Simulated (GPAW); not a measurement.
# BN (F-43m) in GPAW: relaxation of cell and atoms with PBEsol

Aim: the relaxation of cell and atoms of BN with PBEsol.

All numbers are computed with GPAW 26.7.0; they aren't measurements. Logs are shortened: lines on timing, memory, paths and dates and some standing lists are left out, and cuts for length are marked. The log counts tension as positive stress, the text compression.

### Step 1. Starting point

Symmetry: F-43m, No. 216, cubic system. Conventional cell: a = 3.626 Å, b = 3.626 Å, c = 3.626 Å, α = 90.00°, β = 90.00°, γ = 90.00°. N (site symmetry -43m) has 4 B at 1.57 Å as nearest neighbours. B (site symmetry -43m) has 4 N at 1.57 Å as nearest neighbours.

The cell is a database's computed one.

### Step 2. Relaxation of cell and atoms, PBEsol, target pressure 30 GPa, at which the enthalpy is minimised

File run.py:

```python
from ase import Atoms
from ase.filters import FrechetCellFilter
from ase.io import write
from ase.optimize import BFGS
from ase.units import GPa
from gpaw import GPAW, PW, setup_paths

setup_paths.insert(0, '.')

atoms = Atoms(['N', 'B'],
              cell=[[0.0, 1.813001, 1.813001],
                    [1.813001, 0.0, 1.813001],
                    [1.813001, 1.813001, 0.0]],
              scaled_positions=[[0.25, 0.25, 0.25],
                                [0.0, 0.0, 0.0]],
              pbc=True)

calc = GPAW(mode=PW(800),
            xc='PBEsol',
            kpts={'size': (13, 13, 13), 'gamma': True},
            occupations={'name': 'fermi-dirac', 'width': 0.05},
            nbands=11,
            convergence={'density': 1e-05, 'forces': 0.0001},
            maxiter=150,
            txt='gpaw.txt')
atoms.calc = calc
opt = BFGS(FrechetCellFilter(atoms, scalar_pressure=30 * GPa), trajectory='relax.traj', logfile='-')
done = opt.run(fmax=0.02, steps=60)
calc.write('gs.gpw')
write('result.traj', atoms)
print('Converged:', done)
print('Cell:', atoms.cell.cellpar().round(4))
print('Volume:', round(atoms.get_volume(), 4))
print(atoms.get_scaled_positions().round(5))
```

Potentials or basis: PAW data sets generated in the run's folder for this functional, pw.

Started as:

```sh
> gpaw-setup -f PBEsol B N
> OMP_NUM_THREADS=1 python run.py
```

gpaw.txt:

```text
__  _  _
 | _ |_)|_||  |
 |__||  | ||/\| - 26.7.0

Input parameters:
  mode=PW(ecut=800.0),
  convergence={'density': 1e-05, 'forces': 0.0001},
  kpts=MonkhorstPack(size=(13, 13, 13), gamma=True),
  maxiter=150,
  nbands=11,
  occupations=Occupations(name='fermi-dirac', width=0.05),
  xc=XC(name='PBEsol')

Diagonalizing LCAO Hamiltonian
Converting LCAO to pw mode

          N
       B

Atoms  # Å, Bohr magnetons
|   | symbol |        x |        y |        z |    initial magnetic moments |
|---|--------|----------|----------|----------|-----------------------------|
| 0 |      N | 0.906501 | 0.906501 | 0.906501 | ( 0.0000,  0.0000,  0.0000) |
| 1 |      B | 0.000000 | 0.000000 | 0.000000 | ( 0.0000,  0.0000,  0.0000) |

Unit cell  # Å
| periodic |        x |        y |        z |  lengths |    angles |
|----------|----------|----------|----------|----------|-----------|
|      yes | 0.000000 | 1.813001 | 1.813001 | 2.563971 | 60.000000 |
|      yes | 1.813001 | 0.000000 | 1.813001 | 2.563971 | 60.000000 |
|      yes | 1.813001 | 1.813001 | 0.000000 | 2.563971 | 60.000000 |

Number of symmetries: 24
Symmetry operations  # r_c * U_cc + t_c -> r_c
|    | kind |            matrix            |
|----|------|------------------------------|
|  0 |  E   |  1, 0, 0,  0, 1, 0,  0, 0, 1 |
|  1 |  σ   |  1, 0, 0,  0, 0, 1,  0, 1, 0 |
|  2 |  σ   |  1, 0,-1,  0, 1,-1,  0, 0,-1 |
|  3 |  C3  |  1, 0,-1,  0, 0,-1,  0, 1,-1 |
|  4 |  C3  |  1,-1, 0,  0,-1, 1,  0,-1, 0 |
|  5 |  σ   |  1,-1, 0,  0,-1, 0,  0,-1, 1 |
|  6 |  σ   |  0, 1, 0,  1, 0, 0,  0, 0, 1 |
|  7 |  C3  |  0, 1, 0,  0, 0, 1,  1, 0, 0 |
|  8 |  C2  |  0, 1,-1,  1, 0,-1,  0, 0,-1 |
|  9 |  S4  |  0, 1,-1,  0, 0,-1,  1, 0,-1 |
| 10 |  C3  |  0, 0, 1,  1, 0, 0,  0, 1, 0 |
| 11 |  σ   |  0, 0, 1,  0, 1, 0,  1, 0, 0 |
| 12 |  S4  |  0, 0,-1,  1, 0,-1,  0, 1,-1 |
| 13 |  C3  |  0, 0,-1,  0, 1,-1,  1, 0,-1 |
| 14 |  S4  |  0,-1, 1,  1,-1, 0,  0,-1, 0 |
| 15 |  C2  |  0,-1, 1,  0,-1, 0,  1,-1, 0 |
| 16 |  C3  |  0,-1, 0,  1,-1, 0,  0,-1, 1 |
| 17 |  S4  |  0,-1, 0,  0,-1, 1,  1,-1, 0 |
| 18 |  S4  | -1, 1, 0, -1, 0, 1, -1, 0, 0 |
| 19 |  C3  | -1, 1, 0, -1, 0, 0, -1, 0, 1 |
| 20 |  C3  | -1, 0, 1, -1, 1, 0, -1, 0, 0 |
| 21 |  S4  | -1, 0, 1, -1, 0, 0, -1, 1, 0 |
[... 182 lines left out ...]
Gap: 4.354 eV
Transition (v -> c):
  (s=0, k=0, n=3, [0.00, 0.00, 0.00]) -> (s=0, k=77, n=4, [0.46, 0.46, 0.00])
Direct/indirect transitions are different
Direct gap: 8.726 eV
Transition at: (s=0, k=0, n=3, [0.00, 0.00, 0.00])

Stress tensor  # eV/Ang^3
|         x |         y |         z |
|-----------|-----------|-----------|
|  0.046990 |  0.000000 | -0.000000 |
|  0.000000 |  0.046990 | -0.000000 |
| -0.000000 | -0.000000 |  0.046990 |

Forces  # eV/Ang
|       x |        y |        z |
|---------|----------|----------|
| 0.00000 | -0.00000 | -0.00000 |  # N    0
| 0.00000 |  0.00000 |  0.00000 |  # B    1

Interpolating wave functions to new cell

          N
       B

Atoms  # Å, Bohr magnetons
|   | symbol |         x |        y |        z |    initial magnetic moments |
|---|--------|-----------|----------|----------|-----------------------------|
| 0 |      N |  0.897507 | 0.897507 | 0.897507 | ( 0.0000,  0.0000,  0.0000) |
| 1 |      B | -0.000000 | 0.000000 | 0.000000 | ( 0.0000,  0.0000,  0.0000) |

Unit cell  # Å
| periodic |         x |         y |        z |  lengths |    angles |
|----------|-----------|-----------|----------|----------|-----------|
|      yes | -0.000000 |  1.795014 | 1.795014 | 2.538533 | 60.000000 |
|      yes |  1.795014 | -0.000000 | 1.795014 | 2.538533 | 60.000000 |
|      yes |  1.795014 |  1.795014 | 0.000000 | 2.538533 | 60.000000 |

Number of symmetries: 24
Symmetry operations  # r_c * U_cc + t_c -> r_c
|    | kind |            matrix            |
|----|------|------------------------------|
|  0 |  E   |  1, 0, 0,  0, 1, 0,  0, 0, 1 |
|  1 |  σ   |  1, 0, 0,  0, 0, 1,  0, 1, 0 |
|  2 |  σ   |  1, 0,-1,  0, 1,-1,  0, 0,-1 |
|  3 |  C3  |  1, 0,-1,  0, 0,-1,  0, 1,-1 |
|  4 |  C3  |  1,-1, 0,  0,-1, 1,  0,-1, 0 |
|  5 |  σ   |  1,-1, 0,  0,-1, 0,  0,-1, 1 |
|  6 |  σ   |  0, 1, 0,  1, 0, 0,  0, 0, 1 |
|  7 |  C3  |  0, 1, 0,  0, 0, 1,  1, 0, 0 |
|  8 |  C2  |  0, 1,-1,  1, 0,-1,  0, 0,-1 |
|  9 |  S4  |  0, 1,-1,  0, 0,-1,  1, 0,-1 |
| 10 |  C3  |  0, 0, 1,  1, 0, 0,  0, 1, 0 |
| 11 |  σ   |  0, 0, 1,  0, 1, 0,  1, 0, 0 |
| 12 |  S4  |  0, 0,-1,  1, 0,-1,  0, 1,-1 |
| 13 |  C3  |  0, 0,-1,  0, 1,-1,  1, 0,-1 |
| 14 |  S4  |  0,-1, 1,  1,-1, 0,  0,-1, 0 |
| 15 |  C2  |  0,-1, 1,  0,-1, 0,  1,-1, 0 |
| 16 |  C3  |  0,-1, 0,  1,-1, 0,  0,-1, 1 |
| 17 |  S4  |  0,-1, 0,  0,-1, 1,  1,-1, 0 |
| 18 |  S4  | -1, 1, 0, -1, 0, 1, -1, 0, 0 |
| 19 |  C3  | -1, 1, 0, -1, 0, 0, -1, 0, 1 |
| 20 |  C3  | -1, 0, 1, -1, 1, 0, -1, 0, 0 |
| 21 |  S4  | -1, 0, 1, -1, 0, 0, -1, 1, 0 |
[... 127 lines left out ...]
convergence criteria:
- Maximum integral of absolute [dens]ity change: 1e-05 electrons / valence electron
- Maximum change in the atomic [forces] across last 2 cycles: 0.0001 eV/Ang OR
Maximum error relative to the maximum force is below inf
- Maximum [total energy] change in last 3 cyles: 0.0005 eV / valence electron
- Maximum integral of absolute [eigenst]ate change: 4e-08 eV^2 / valence electron
maximum number of iterations: 150

SCF iterations
|iter     | |      energy | eigst |  dens |force |
|---------|-|-------------|-------|-------|------|
|iter:   1| |  -18.469206 | -1.25 |       |      |
|iter:   2| |  -18.465957 | -4.26 | -1.76 |      |
|iter:   3| |  -18.454508 | -3.23 | -1.81 |      |
|iter:   4| |  -18.454438 | -4.94 | -2.58 |      |
|iter:   5| |  -18.454448c| -5.44 | -3.00 |      |
|iter:   6| |  -18.454451c| -6.70 | -3.82 |      |
|iter:   7| |  -18.454451c| -7.76c| -4.47 |      |
|iter:   8| |  -18.454451c| -9.12c| -5.63c|      |
|iter:   9| |  -18.454451c|-10.29c| -6.27c|-16.01c|

Converged in 9 steps
Energy contributions relative to reference atoms: (reference = -2141.827435)

Energy contributions:
  Kinetic:          18.614101
  Coulomb:         -17.418730
  Zero:              0.101541
  External:          0.000000
  Xc:              -19.751363
  Entropy:           0.000000
  Spinorbit:         0.000000
  ----------------------------
  Free energy:     -18.454451
  Extrapolated:    -18.454451

dipole moment: (-7.287531, -7.287531, -7.287531)  # |e|*Ang

Fermi level: 12.673
Eigenvalues  # (at kpt = [0.000, 0.000, 0.000])
| band index |      eig [eV] | occ [0-2] |
|------------|---------------|-----------|
|          0 |       -10.132 |     2.000 |
|          1 |        10.353 |     2.000 |
|          2 |        10.353 |     2.000 |
|          3 |        10.353 |     2.000 |
|          4 |        19.220 |     0.000 |
|          5 |        19.220 |     0.000 |
|          6 |        19.220 |     0.000 |
|          7 |        20.973 |     0.000 |
[... 4 lines left out ...]
Gap: 4.388 eV
Transition (v -> c):
  (s=0, k=0, n=3, [0.00, 0.00, 0.00]) -> (s=0, k=77, n=4, [0.46, 0.46, 0.00])
Direct/indirect transitions are different
Direct gap: 8.867 eV
Transition at: (s=0, k=0, n=3, [0.00, 0.00, 0.00])

Stress tensor  # eV/Ang^3
|         x |         y |         z |
|-----------|-----------|-----------|
| -0.024596 | -0.000000 | -0.000000 |
| -0.000000 | -0.024596 |  0.000000 |
| -0.000000 |  0.000000 | -0.024596 |

Forces  # eV/Ang
|        x |       y |        z |
|----------|---------|----------|
| -0.00000 | 0.00000 |  0.00000 |  # N    0
| -0.00000 | 0.00000 | -0.00000 |  # B    1

Interpolating wave functions to new cell

          N
       B

Atoms  # Å, Bohr magnetons
|   | symbol |         x |        y |         z |    initial magnetic moments |
|---|--------|-----------|----------|-----------|-----------------------------|
| 0 |      N |  0.879202 | 0.879202 |  0.879202 | ( 0.0000,  0.0000,  0.0000) |
| 1 |      B | -0.000000 | 0.000000 | -0.000000 | ( 0.0000,  0.0000,  0.0000) |

Unit cell  # Å
| periodic |        x |        y |         z |  lengths |    angles |
|----------|----------|----------|-----------|----------|-----------|
|      yes | 0.000000 | 1.758404 |  1.758404 | 2.486758 | 60.000000 |
|      yes | 1.758404 | 0.000000 |  1.758404 | 2.486758 | 60.000000 |
|      yes | 1.758404 | 1.758404 | -0.000000 | 2.486758 | 60.000000 |

Number of symmetries: 24
Symmetry operations  # r_c * U_cc + t_c -> r_c
|    | kind |            matrix            |
|----|------|------------------------------|
|  0 |  E   |  1, 0, 0,  0, 1, 0,  0, 0, 1 |
|  1 |  σ   |  1, 0, 0,  0, 0, 1,  0, 1, 0 |
|  2 |  σ   |  1, 0,-1,  0, 1,-1,  0, 0,-1 |
|  3 |  C3  |  1, 0,-1,  0, 0,-1,  0, 1,-1 |
|  4 |  C3  |  1,-1, 0,  0,-1, 1,  0,-1, 0 |
|  5 |  σ   |  1,-1, 0,  0,-1, 0,  0,-1, 1 |
|  6 |  σ   |  0, 1, 0,  1, 0, 0,  0, 0, 1 |
|  7 |  C3  |  0, 1, 0,  0, 0, 1,  1, 0, 0 |
|  8 |  C2  |  0, 1,-1,  1, 0,-1,  0, 0,-1 |
|  9 |  S4  |  0, 1,-1,  0, 0,-1,  1, 0,-1 |
| 10 |  C3  |  0, 0, 1,  1, 0, 0,  0, 1, 0 |
| 11 |  σ   |  0, 0, 1,  0, 1, 0,  1, 0, 0 |
| 12 |  S4  |  0, 0,-1,  1, 0,-1,  0, 1,-1 |
| 13 |  C3  |  0, 0,-1,  0, 1,-1,  1, 0,-1 |
| 14 |  S4  |  0,-1, 1,  1,-1, 0,  0,-1, 0 |
| 15 |  C2  |  0,-1, 1,  0,-1, 0,  1,-1, 0 |
| 16 |  C3  |  0,-1, 0,  1,-1, 0,  0,-1, 1 |
| 17 |  S4  |  0,-1, 0,  0,-1, 1,  1,-1, 0 |
| 18 |  S4  | -1, 1, 0, -1, 0, 1, -1, 0, 0 |
| 19 |  C3  | -1, 1, 0, -1, 0, 0, -1, 0, 1 |
| 20 |  C3  | -1, 0, 1, -1, 1, 0, -1, 0, 0 |
| 21 |  S4  | -1, 0, 1, -1, 0, 0, -1, 1, 0 |
[... 181 lines left out ...]
Gap: 4.455 eV
Transition (v -> c):
  (s=0, k=0, n=3, [0.00, 0.00, 0.00]) -> (s=0, k=77, n=4, [0.46, 0.46, 0.00])
Direct/indirect transitions are different
Direct gap: 9.160 eV
Transition at: (s=0, k=0, n=3, [0.00, 0.00, 0.00])

Stress tensor  # eV/Ang^3
|         x |         y |         z |
|-----------|-----------|-----------|
| -0.199090 |  0.000000 | -0.000000 |
|  0.000000 | -0.199090 | -0.000000 |
| -0.000000 | -0.000000 | -0.199090 |

Forces  # eV/Ang
|        x |        y |        z |
|----------|----------|----------|
| -0.00000 |  0.00000 |  0.00000 |  # N    0
| -0.00000 | -0.00000 | -0.00000 |  # B    1

Interpolating wave functions to new cell

          N
       B

Atoms  # Å, Bohr magnetons
|   | symbol |         x |        y |         z |    initial magnetic moments |
|---|--------|-----------|----------|-----------|-----------------------------|
| 0 |      N |  0.880363 | 0.880363 |  0.880363 | ( 0.0000,  0.0000,  0.0000) |
| 1 |      B | -0.000000 | 0.000000 | -0.000000 | ( 0.0000,  0.0000,  0.0000) |

Unit cell  # Å
| periodic |        x |         y |         z |  lengths |    angles |
|----------|----------|-----------|-----------|----------|-----------|
|      yes | 0.000000 |  1.760727 |  1.760727 | 2.490044 | 60.000000 |
|      yes | 1.760727 | -0.000000 |  1.760727 | 2.490044 | 60.000000 |
|      yes | 1.760727 |  1.760727 | -0.000000 | 2.490044 | 60.000000 |

Number of symmetries: 24
Symmetry operations  # r_c * U_cc + t_c -> r_c
|    | kind |            matrix            |
|----|------|------------------------------|
|  0 |  E   |  1, 0, 0,  0, 1, 0,  0, 0, 1 |
|  1 |  σ   |  1, 0, 0,  0, 0, 1,  0, 1, 0 |
|  2 |  σ   |  1, 0,-1,  0, 1,-1,  0, 0,-1 |
|  3 |  C3  |  1, 0,-1,  0, 0,-1,  0, 1,-1 |
|  4 |  C3  |  1,-1, 0,  0,-1, 1,  0,-1, 0 |
|  5 |  σ   |  1,-1, 0,  0,-1, 0,  0,-1, 1 |
|  6 |  σ   |  0, 1, 0,  1, 0, 0,  0, 0, 1 |
|  7 |  C3  |  0, 1, 0,  0, 0, 1,  1, 0, 0 |
|  8 |  C2  |  0, 1,-1,  1, 0,-1,  0, 0,-1 |
|  9 |  S4  |  0, 1,-1,  0, 0,-1,  1, 0,-1 |
| 10 |  C3  |  0, 0, 1,  1, 0, 0,  0, 1, 0 |
| 11 |  σ   |  0, 0, 1,  0, 1, 0,  1, 0, 0 |
| 12 |  S4  |  0, 0,-1,  1, 0,-1,  0, 1,-1 |
| 13 |  C3  |  0, 0,-1,  0, 1,-1,  1, 0,-1 |
| 14 |  S4  |  0,-1, 1,  1,-1, 0,  0,-1, 0 |
| 15 |  C2  |  0,-1, 1,  0,-1, 0,  1,-1, 0 |
| 16 |  C3  |  0,-1, 0,  1,-1, 0,  0,-1, 1 |
| 17 |  S4  |  0,-1, 0,  0,-1, 1,  1,-1, 0 |
| 18 |  S4  | -1, 1, 0, -1, 0, 1, -1, 0, 0 |
| 19 |  C3  | -1, 1, 0, -1, 0, 0, -1, 0, 1 |
| 20 |  C3  | -1, 0, 1, -1, 1, 0, -1, 0, 0 |
| 21 |  S4  | -1, 0, 1, -1, 0, 0, -1, 1, 0 |
[... 180 lines left out ...]
Gap: 4.451 eV
Transition (v -> c):
  (s=0, k=0, n=3, [0.00, 0.00, 0.00]) -> (s=0, k=77, n=4, [0.46, 0.46, 0.00])
Direct/indirect transitions are different
Direct gap: 9.141 eV
Transition at: (s=0, k=0, n=3, [0.00, 0.00, 0.00])

Stress tensor  # eV/Ang^3
|         x |         y |         z |
|-----------|-----------|-----------|
| -0.186735 |  0.000000 |  0.000000 |
|  0.000000 | -0.186735 | -0.000000 |
|  0.000000 | -0.000000 | -0.186735 |

Forces  # eV/Ang
|        x |        y |        z |
|----------|----------|----------|
|  0.00000 |  0.00000 | -0.00000 |  # N    0
| -0.00000 | -0.00000 | -0.00000 |  # B    1

# Writing to gs.gpw (mode='')
```

Wall time 55 s (1 thread of Arm Neoverse V1, shared host); peak memory 0.17 GiB.

Results:

- Free energy: -18.3820 eV
- Relaxed volume: 5.46 Å³/atom
- Relaxed cell: a = 2.490 Å, b = 2.490 Å, c = 2.490 Å, α = 60.00°, β = 60.00°, γ = 60.00°
- Space group after relaxing (to 0.05 Å): F-43m (No. 216)
- Energy change on relaxing (the enthalpy is what falls): +35.6 meV/atom
- Ionic steps: 4
- Pressure after relaxing: 29.9 GPa
- Band gap on the k mesh: 4.45 eV, indirect (least direct gap 9.14 eV)

Step by step:
```csv
step,energy change (eV),largest force (eV/Å),pressure (GPa),volume (Å³)
1,0.0000,0.0000,-7.53,11.92
2,-0.0012,0.0000,3.94,11.57
3,0.0800,0.0000,31.90,10.87
4,0.0713,0.0000,29.92,10.92
```

Final structure:
```
N B
1.0
     0.00000    1.76073    1.76073
     1.76073    0.00000    1.76073
     1.76073    1.76073    0.00000
N B
1 1
Direct
  0.25000 0.25000 0.25000
  0.00000 0.00000 0.00000
```

Levels at points of the mesh, in eV from the valence-band top:
```csv
k point,band 1,band 2,band 3,band 4,band 5,band 6,band 7
"(0.00, 0.00, 0.00)",-21.17,0.00,0.00,0.00,9.14,9.14,9.14
```

Caveat: the real-space grid changes only in steps as the cell moves; an odd mesh through Γ misses points on the zone boundary, where band edges often lie. Expect the measured gap to be larger: semilocal functionals such as PBEsol lack the derivative discontinuity.
